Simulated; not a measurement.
# ZrGeS: a Zr atom hops into a vacancy

One Zr atom is taken out of a 2×2×1 supercell of ZrGeS. How high is the barrier for its neighbour Zr8, 4.36 Å away, to move into the hole? The program relaxes both ends, then the band.

All numbers below are computed with an electronic-structure code (DFT PBE, plane waves, PAW, scalar-relativistic, no spin polarisation).

## Step 1: The structure to begin with

The cell holds 23 atoms (Ge8S8Zr7): a = 7.164 Å, b = 7.164 Å, c = 7.938 Å, α = 90.00°, β = 90.00°, γ = 90.00°.

The empty site lies at (1.78, 7.15, 5.77) Å, and Zr8 starts at (-0.02, 5.40, 2.20) Å. All atoms were shaken by about 0.02 Å to break the symmetry.

The coordinates stand in the first input below.

## Step 2: Nudged elastic band

crystal.atoms is the first end and neb.final_atoms the second, which differs in Zr8 alone.

The input, input.yaml:

```yaml
crystal:
  lattice:
    - [7.163842, 0.0, 0.0]
    - [0.0, 7.163842, 0.0]
    - [0.0, 0.0, 7.937775]
  atoms:
    - { symbol: Ge, position: [-0.00338268, -0.0001291, 0.00161518] }
    - { symbol: Ge, position: [0.25356636, 0.24882609, -0.00177106] }
    - { symbol: Zr, position: [0.00199787, 0.25250343, 0.27161542] }
    - { symbol: S, position: [-0.00483163, 0.25042027, 0.62068984] }
    - { symbol: S, position: [0.25314934, -0.00270983, 0.37493563] }
    - { symbol: Ge, position: [-0.00089447, 0.49731069, 0.0044117] }
    - { symbol: Ge, position: [0.25075089, 0.74789982, 0.00349942] }
    - { symbol: Zr, position: [-0.00226789, 0.75386997, 0.27719195] }
    - { symbol: Zr, position: [0.2508938, 0.49702978, 0.72143742] }
    - { symbol: S, position: [-0.00105459, 0.75068923, 0.62126871] }
    - { symbol: S, position: [0.24963391, 0.49910577, 0.3802672] }
    - { symbol: Ge, position: [0.49605534, -0.00360082, 0.00031882] }
    - { symbol: Ge, position: [0.7459994, 0.24837323, 0.00156821] }
    - { symbol: Zr, position: [0.49784322, 0.25228195, 0.27387867] }
    - { symbol: Zr, position: [0.75164006, 0.00344405, 0.72598215] }
    - { symbol: S, position: [0.49887195, 0.25022196, 0.62394325] }
    - { symbol: S, position: [0.75006161, -0.00017782, 0.37681026] }
    - { symbol: Ge, position: [0.49660567, 0.5006304, 0.00542178] }
    - { symbol: Ge, position: [0.74430557, 0.75265414, 0.00227301] }
    - { symbol: Zr, position: [0.49821141, 0.75440613, 0.27306374] }
    - { symbol: Zr, position: [0.75039016, 0.4980537, 0.72111213] }
    - { symbol: S, position: [0.50116219, 0.7518389, 0.62240399] }
    - { symbol: S, position: [0.74919219, 0.5027791, 0.38162798] }
kpoints:
  mp_grid: { grid: [2, 2, 2] }
magnetization:
  spin_polarized: false
scf:
  occupations: { method: fermi_dirac, width: 0.05 }
hamiltonian:
  pseudopotentials: { kind: paw }
  xc: pbe
basis:
  ecutwfc: 420
neb:
  images: 3
  relax_end_points: true
  climbing: true
  f_tol: 0.05
  max_iterations: 40
  order_check: false
  final_atoms:
    - { symbol: Ge, position: [-0.00338268, -0.0001291, 0.00161518] }
    - { symbol: Ge, position: [0.25356636, 0.24882609, -0.00177106] }
    - { symbol: Zr, position: [0.00199787, 0.25250343, 0.27161542] }
    - { symbol: S, position: [-0.00483163, 0.25042027, 0.62068984] }
    - { symbol: S, position: [0.25314934, -0.00270983, 0.37493563] }
    - { symbol: Ge, position: [-0.00089447, 0.49731069, 0.0044117] }
    - { symbol: Ge, position: [0.25075089, 0.74789982, 0.00349942] }
    - { symbol: Zr, position: [0.24870866, 0.99851003, 0.72680096] }
    - { symbol: Zr, position: [0.2508938, 0.49702978, 0.72143742] }
    - { symbol: S, position: [-0.00105459, 0.75068923, 0.62126871] }
    - { symbol: S, position: [0.24963391, 0.49910577, 0.3802672] }
    - { symbol: Ge, position: [0.49605534, -0.00360082, 0.00031882] }
    - { symbol: Ge, position: [0.7459994, 0.24837323, 0.00156821] }
    - { symbol: Zr, position: [0.49784322, 0.25228195, 0.27387867] }
    - { symbol: Zr, position: [0.75164006, 0.00344405, 0.72598215] }
    - { symbol: S, position: [0.49887195, 0.25022196, 0.62394325] }
    - { symbol: S, position: [0.75006161, -0.00017782, 0.37681026] }
    - { symbol: Ge, position: [0.49660567, 0.5006304, 0.00542178] }
    - { symbol: Ge, position: [0.74430557, 0.75265414, 0.00227301] }
    - { symbol: Zr, position: [0.49821141, 0.75440613, 0.27306374] }
    - { symbol: Zr, position: [0.75039016, 0.4980537, 0.72111213] }
    - { symbol: S, position: [0.50116219, 0.7518389, 0.62240399] }
    - { symbol: S, position: [0.74919219, 0.5027791, 0.38162798] }
```

On the command line:

```console
dft run input.yaml --threads 4 --pin off --max-ram 8192MiB --backend cpu --events-out ev --progress --plain --runs-dir out
```

The log of the run, cut to the lines that bear on the results:

```text
Warning: neb: disabling space-group detection — the band's intermediate images generally break the endpoint symmetry, so no spatial operation reduces the k-mesh or symmetrises the density, except that a semilocal band can use its path's symmetry ahead of convergence; time reversal is [...]
Warning: RAYON_NUM_THREADS=4 ignored (pool sized by the plan → 4); use --threads N
[...]
Pseudopotentials: kind: paw
Pseudopotential: Ge, paw, valence charge 14, recommended cutoff 420 eV (normal), Ge.paw
Pseudopotential: Zr, paw, valence charge 12, recommended cutoff 420 eV (normal), Zr.paw
Pseudopotential: S, paw, valence charge 6, recommended cutoff 420 eV (normal), S.paw
Functional definition: PBE
[...]
parallel-image band execution: 3 concurrent image workers
NEB image 0
Crystal: 23 atoms, lattice volume = 407.372 Å³
Basis set: ecut = 420 eV, 7951 PW (Γ), exchange–correlation on 96×96×108 points (8 copies of the dense FFT grid, shifted against one another)
Bands: 147, of which v1, the nominal top of the filled ones, is band 122 counted from 1 (121 counted from 0)
Symmetry: 1 space group operations
k-points: 8
[...]
SCF iter   1: F=—  HF=-70886.135115 eV  |F-HF|=—  |Δ(HF+E_count)|=         —  Δρ=5.57e-3  dr2=4.94e-1  ethr=1.77e-3  ⟨swp⟩=6.1  Hψ=4694  notcnv=0  defer=33
[...]
NSCF: frozen V_eff on 8 k-points
NEB image 4
[...]
NSCF: frozen V_eff on 8 k-points
NEB end point (image 0): max|allowed force component| = 1.461e0 eV/Å (the criterion of neb.relax_end_points is 1.000e-2)
NEB end point (image 4): max|allowed force component| = 1.884e0 eV/Å (the criterion of neb.relax_end_points is 1.000e-2)
NEB image 0, for its relaxation
[...]
NEB image 0, for its relaxation
[...]
SCF iter  11: F=-70885.977237 eV  HF=-70885.977237 eV  |F-HF|=1.92e-9  |Δ(HF+E_count)|=   1.23e-7  Δρ=2.10e-6  dr2=6.43e-8  ethr=4.10e-11  ⟨swp⟩=4.0  Hψ=3594  notcnv=0
[...]
```

## Step 3: The output, continued

Output, continued, cut to the lines that bear on the results:

```text
NEB image 0, for its relaxation
[...]
SCF iter   1: F=—  HF=-70886.693649 eV  |F-HF|=—  |Δ(HF+E_count)|=         —  Δρ=7.98e-3  dr2=1.23e0  ethr=4.99e-4  ⟨swp⟩=1.0  Hψ=4433  notcnv=0  defer=69
[...]
NEB image 0, for its relaxation
[...]
NEB image 0, for its relaxation
[...]
NEB image 0
[...]
NSCF: frozen V_eff on 8 k-points
NEB end point (image 0): relaxed in 36 SCF iterations, 0.423934 eV lower, largest move of an atom 0.097 Å; not tested for a saddle point
NEB image 4, for its relaxation
[...]
NEB image 4, for its relaxation
[...]
NEB image 4, for its relaxation
[...]
NEB image 4, for its relaxation
[...]
NEB image 4, for its relaxation
[...]
NEB image 4
[...]
SCF iter   3: F=-70886.498024 eV  HF=-70886.498024 eV  |F-HF|=1.20e-8  |Δ(HF+E_count)|=  3.35e-10  Δρ=1.17e-6  dr2=2.43e-8  ethr=1.66e-11  ⟨swp⟩=2.0  Hψ=2859  notcnv=0
[...]
NSCF: frozen V_eff on 8 k-points
NEB end point (image 4): relaxed in 36 SCF iterations, 0.506361 eV lower, largest move of an atom 0.111 Å; not tested for a saddle point
NEB image 1
```

## Step 4: The log goes on

Output, continued, cut to the lines that bear on the results:

```text
SCF iter   1: F=—  HF=-70878.659343 eV  |F-HF|=—  |Δ(HF+E_count)|=         —  Δρ=6.42e-3  dr2=8.19e-1  ethr=1.77e-3  ⟨swp⟩=6.0  Hψ=4808  notcnv=0
[...]
NEB image 2
[...]
NEB image 3
[...]
SCF iter  10: F=-70878.533307 eV  HF=-70878.533307 eV  |F-HF|=4.80e-10  |Δ(HF+E_count)|=   5.49e-8  Δρ=1.26e-6  dr2=2.91e-8  ethr=4.10e-11  ⟨swp⟩=4.0  Hψ=3506  notcnv=0
[...]
NEB iter   1: max|band force component| = 2.727e1 eV/Å  barrier→ = 28.9591 eV  barrier← = 28.9591 eV  Δτ_max = 0.2000 Å  (59 SCF iters)
[...]
NEB iter   3: max|band force component| = 6.825e0 eV/Å  barrier→ = 8.5929 eV  barrier← = 8.5929 eV  Δτ_max = 0.1725 Å  (32 SCF iters)
[...]
NEB iter   5: max|band force component| = 1.106e0 eV/Å  barrier→ = 5.6921 eV  barrier← = 5.6921 eV  Δτ_max = 0.0812 Å  (23 SCF iters)
[...]
    - { symbol: Ge, position: [0.7506786660642938, 0.2485551995415843, 0.0003807169773390578] }
    - { symbol: Zr, position: [0.5290278420835126, 0.28013785309362144, 0.29030097048745795] }
    - { symbol: Zr, position: [0.7421425818697881, -0.004135226437700409, 0.7191814250978111] }
    - { symbol: S, position: [0.4814945013470899, 0.2325093251401432, 0.6191037808856482] }
    - { symbol: S, position: [0.7788034501823806, -0.01475798413502503, 0.376760055364873] }
    - { symbol: Ge, position: [0.49755331356570587, 0.5017661180916385, 0.0003467170039703501] }
    - { symbol: Ge, position: [0.7492817338190652, 0.748547318933549, 0.010903386082959607] }
    - { symbol: Zr, position: [0.5059360405245514, 0.7543095011571056, 0.2816424919941581] }
    - { symbol: Zr, position: [0.7190151915072555, 0.4700293425697538, 0.7103763172314074] }
    - { symbol: S, position: [0.46942978820530235, 0.7648628655288615, 0.6239960825101136] }
    - { symbol: S, position: [0.7665946320217767, 0.5175959958696379, 0.3816305297623903] }
```

It took 6.6 min on 4 threads of Arm Neoverse V2, shared host; peak memory 2.5 GiB.

## Step 5: The band, image by image

The 3 inner images lie between the fixed ends 0 and 4. Energy is taken from image 0, and the path length is the program's own coordinate along the band.

```tsv
image	path (Å)	energy (eV)	Zr8 x y z (Å)	band force (eV/Å)
0	0.000	0.0000	0.01 5.39 2.25	-
1	1.267	2.6300	0.40 5.78 3.10	0.017
2*	2.533	5.2810	0.88 6.27 3.97	0.022
3	3.800	2.6291	1.38 6.76 4.84	0.017
4	5.067	0.0000	1.77 7.15 5.70	-
```

The star marks the climbing image.

image, energy (eV) and a bar:
```
        0      0.000 
        1      2.630 ###############
        2      5.281 ##############################
        3      2.629 ###############
        4      0.000
```

How the highest energy settled:

```tsv
iteration	highest image above image 0 (eV)	largest band force (eV/Å)
1	28.9591	27.268
2	15.5008	14.650
3	8.5929	6.825
4	6.2797	2.109
5	5.6921	1.106
6	5.4271	0.440
7	5.3490	0.240
8	5.2944	0.119
9	5.2823	0.066
10	5.2810	0.022
```

The band as a trajectory file:

```xyz
23
Lattice="7.164 0.000 0.000 0.000 7.164 0.000 0.000 0.000 7.938" Properties=species:S:1:pos:R:3 pbc="T T T" image=0 dE=0.0000
Ge    0.021    0.002   -0.025
Ge    1.784    1.765   -0.025
Zr    0.012    1.774    2.247
S    -0.021    1.807    4.947
S     1.784    0.002    3.056
Ge   -0.018    3.584   -0.004
Ge    1.784    5.403   -0.024
Zr    0.012    5.393    2.247
Zr    1.784    3.584    5.701
S    -0.021    5.360    4.947
S     1.784    3.584    3.021
Ge    3.547    0.002   -0.025
Ge    5.366    1.804   -0.004
Zr    3.556    1.774    2.247
Zr    5.366    0.002    5.701
S     3.589    1.807    4.947
S     5.366    0.002    3.021
Ge    3.587    3.584   -0.003
Ge    5.366    5.363   -0.003
Zr    3.556    5.393    2.247
Zr    5.366    3.584    5.661
S     3.589    5.360    4.947
S     5.366    3.584    2.993
23
Lattice="7.164 0.000 0.000 0.000 7.164 0.000 0.000 0.000 7.938" Properties=species:S:1:pos:R:3 pbc="T T T" image=1 dE=2.6300
Ge   -0.004   -0.034    0.060
Ge    1.787    1.766   -0.072
Zr    0.015    1.831    2.218
S    -0.004    1.703    4.927
S     2.018    0.235    2.737
Ge   -0.035    3.563    0.029
Ge    1.749    5.376    0.060
Zr    0.398    5.781    3.100
Zr    1.745    3.517    5.696
S    -0.101    5.280    5.393
S     1.778    3.650    3.003
Ge    3.549    0.004   -0.072
Ge    5.360    1.772   -0.027
Zr    3.733    1.950    2.263
Zr    5.300   -0.038    5.696
S     3.511    1.728    4.923
S     5.432   -0.005    3.003
Ge    3.555    3.578   -0.027
Ge    5.347    5.346    0.030
Zr    3.614    5.396    2.218
Zr    5.261    3.478    5.629
S     3.487    5.377    4.927
S     5.481    3.698    2.992
23
Lattice="7.164 0.000 0.000 0.000 7.164 0.000 0.000 0.000 7.938" Properties=species:S:1:pos:R:3 pbc="T T T" image=2 dE=5.2810
Ge    0.002   -0.007    0.001
Ge    1.797    1.791   -0.079
Zr    0.024    1.841    2.235
S     0.099    1.579    4.953
S     2.078    0.293    2.387
Ge   -0.018    3.584    0.085
Ge    1.776    5.382    0.002
Zr    0.885    6.273    3.972
Zr    1.754    3.534    5.708
S    -0.300    5.080    5.557
S     1.678    3.796    2.990
Ge    3.575    0.013   -0.079
Ge    5.378    1.781    0.003
Zr    3.790    2.007    2.304
Zr    5.317   -0.030    5.709
S     3.449    1.666    4.914
S     5.579   -0.106    2.991
Ge    3.564    3.595    0.003
Ge    5.368    5.362    0.087
Zr    3.624    5.404    2.236
Zr    5.151    3.367    5.639
S     3.363    5.479    4.953
S     5.492    3.708    3.029
23
Lattice="7.164 0.000 0.000 0.000 7.164 0.000 0.000 0.000 7.938" Properties=species:S:1:pos:R:3 pbc="T T T" image=3 dE=2.6291
Ge    0.029   -0.001   -0.057
Ge    1.813    1.812   -0.023
Zr    0.033    1.858    2.247
S    -0.001    1.726    4.940
S     1.879    0.094    2.551
Ge   -0.009    3.609    0.078
Ge    1.783    5.409   -0.056
Zr    1.377    6.759    4.844
Zr    1.763    3.543    5.725
S    -0.241    5.139    5.207
S     1.781    3.671    3.016
Ge    3.596    0.029   -0.023
Ge    5.387    1.797    0.032
Zr    3.680    1.896    2.315
Zr    5.327   -0.021    5.726
S     3.460    1.676    4.952
S     5.455   -0.003    3.016
Ge    3.581    3.603    0.032
Ge    5.393    5.371    0.079
Zr    3.642    5.413    2.248
Zr    5.208    3.424    5.680
S     3.509    5.380    4.940
S     5.430    3.646    3.021
23
Lattice="7.164 0.000 0.000 0.000 7.164 0.000 0.000 0.000 7.938" Properties=species:S:1:pos:R:3 pbc="T T T" image=4 dE=0.0000
Ge   -0.007   -0.028    0.030
Ge    1.796    1.791    0.009
Zr   -0.007    1.791    2.243
S    -0.007    1.791    4.923
S     1.798    0.014    2.996
Ge   -0.007    3.610    0.030
Ge    1.757    5.373    0.030
Zr    1.766    7.146    5.697
Zr    1.766    3.600    5.697
S    -0.007    5.373    4.888
S     1.798    3.568    2.996
Ge    3.575    0.012    0.010
Ge    5.355    1.791    0.009
Zr    3.575    1.791    2.283
Zr    5.385   -0.018    5.697
S     3.575    1.791    4.951
S     5.352    0.014    2.996
Ge    3.575    3.571    0.010
Ge    5.394    5.373    0.030
Zr    3.575    5.373    2.243
Zr    5.385    3.600    5.697
S     3.575    5.373    4.923
S     5.352    3.568    2.996
```

## Step 6: Outcome

| quantity | value |
| --- | --- |
| relaxation of the ends | 0.424 eV lower, moves up to 0.10 Å; 0.506 eV lower, moves up to 0.11 Å |
| barrier forwards | 5.28 eV |
| barrier backwards | 5.28 eV |
| second end relative to first | 0.000 eV |
| highest image | 2 of 0 to 4, climbing |
| band iterations | 10 |

**Reading.** The top lies 5.28 eV above the first end, or 204 kT at room temperature; with a typical attempt rate of 10^13 per second that is roughly 10^-76 events a second. Both ends agree in energy to 1 meV. The input switches the test of curvatures off, so the top was not shown to be a first-order saddle. This hop goes past the nearest neighbours of the empty site; the shorter hop wasn't run and can have a lower barrier. In 23 atoms the vacancy feels its images, and neither cell size nor mesh was tested.
